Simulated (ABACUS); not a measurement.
Runs of ABACUS 3.10.1 on InAs. It takes space group F-43m (No. 216, cubic). The conventional cell has a = 6.036 Å, b = 6.036 Å, c = 6.036 Å, α = 90.00°, β = 90.00°, γ = 90.00°. In (site symmetry -43m) is surrounded by 4 As at 2.61 Å. As (site symmetry -43m) is surrounded by 4 In at 2.61 Å. 

| task | level | potentials or basis | cell | k mesh | cutoff (eV) | threshold of the eigensolver | path | points for each segment of the path | SCF threshold on the density | eigensolver | mesh quality | gap on the mesh (eV) | pressure (GPa) |
| --- | --- | --- | --- | --- | --- | --- | --- | --- | --- | --- | --- | --- | --- |
| single point | TPSS | SG15 ONCV 1.2 PBE, plane waves | as given | 5 × 5 × 5 | 1320 | - | - | - | 1e-08 | dav | coarse | none | 4.3 |
| single point | PBE | PseudoDojo NC SR 0.4.1 PBE standard, DZP LCAO (the cutoffs set its grid) | as given | 8 × 8 × 8 | 1361 | - | - | - | 1e-07 | genelpa | not flagged | none | 5.1 |
| single point | LDA | PseudoDojo NC SR 0.4.1 LDA stringent, DZP LCAO (the cutoffs set its grid) | as given | 7 × 7 × 7 | 1361 | - | - | - | 1e-07 | genelpa | not flagged | none | 0.6 |
| single point | PBE | PseudoDojo NC SR 0.4.1 PBE standard, DZP LCAO (the cutoffs set its grid) | atoms moved at random, drawn with an rms of 0.05 Å | 8 × 8 × 8 | 1361 | - | - | - | 1e-07 | genelpa | not flagged | none | 5.1 |
| single point | rSCAN | SG15 ONCV 1.2 PBE, plane waves | as given | 5 × 5 × 5 | 1320 | - | - | - | 1e-08 | dav | coarse | none | (a) |
| relaxation of cell and atoms | rSCAN | SG15 ONCV 1.2 PBE, plane waves | relaxed | 5 × 5 × 5 | 1320 | - | - | - | 1e-08 | dav | coarse | none | 0.1 |

Alike in all rows: no spin polarisation; smearing fermi-dirac 0.05 eV.

Estimate the missing entries.

(a) 2.0.

Caveats: some runs use coarse meshes; the potentials were made for another functional, which shifts forces and pressure (some runs); this crystal is a semiconductor, whose small gap the functional closes, so the metal is an error of the method (some runs); the atomic orbitals were generated for these runs and aren't a published set (some runs); the basis of atomic orbitals isn't converged, which shifts pressures, moduli and gaps (some runs).

A k mesh can miss the band edges, and the runs leave out spin-orbit coupling on As, In.

A gap of «none» marks a metal or a gap under the smearing width.

The runs don't all hold the same shells in valence.

Wall times with 2 atoms in the input: LDA band structure, 4.5 s; PBE single point (2 runs), 5.1 to 8.6 s each; TPSS band structure, 20 s; rSCAN band structure, 32 s; rSCAN cell relaxation, 55 s. They ran on 4 MPI ranks of AMD EPYC 7B13 (Zen 3) or Intel Xeon 6975P-C (Granite Rapids). This isn't a like-for-like benchmark. The hosts were shared with other jobs.
